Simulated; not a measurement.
The system is NbH2.

```
Nb H
1.0
     0.00000    2.28150    2.28150
     2.28150    0.00000    2.28150
     2.28150    2.28150    0.00000
Nb H
1 2
Direct
  0.00000 0.00000 0.00000
  0.75000 0.75000 0.75000
  0.25000 0.25000 0.25000
```

- Program: an electronic-structure code
- Task: relaxation of cell and atoms
- Functional: PBE
- Dispersion: D3(BJ)-ATM
- Potentials or basis: built-in PAW
- Cutoff: 420 eV (not typed: the program's choice for these potentials)
- k mesh: 10 × 10 × 10
- Occupations: fermi-dirac, width 0.05 eV
- Spin: no spin polarisation

At the start: volume 7.92 Å³/atom.

Question: Where does the relaxation end?

Answer: It ends after 4 steps and the volume is 7.67 Å³/atom (-3.1 %); space group Fm-3m (No. 225, to 0.05 Å).

The path:
```
step  energy change (eV)  largest force (eV/Å)  volume (Å³)
   1              0.0000                0.0000        23.75
   2             -0.0141                0.0000        23.07
   3             -0.0143                0.0000        23.01
   4             -0.0133                0.0000        23.01
```

Final structure:
```xyz
3
Lattice="0.0000 2.2577 2.2577 2.2577 0.0000 2.2577 2.2577 2.2577 0.0000" Properties=species:S:1:pos:R:3 pbc="T T T"
Nb    0.0000    0.0000    0.0000
H     3.3865    3.3865    3.3865
H     1.1288    1.1288    1.1288
```

Caveat: the plane-wave basis is chosen anew once the cell has moved, so the energies of steps on either side of that aren't comparable; pairwise dispersion overbinds metals, which lowers pressure and volume.

Run time: the run behind this (3 atoms in its input) took 3.9 s (wall time) on 2 threads of Intel Xeon Platinum 8375C (Ice Lake), with a peak memory of 0.35 GiB. The command was `dft run input.yaml --threads 2 --pin off --max-ram 5632MiB --backend cpu --events-out ev --progress --plain --runs-dir out`. The host was shared, and the program was a development build.
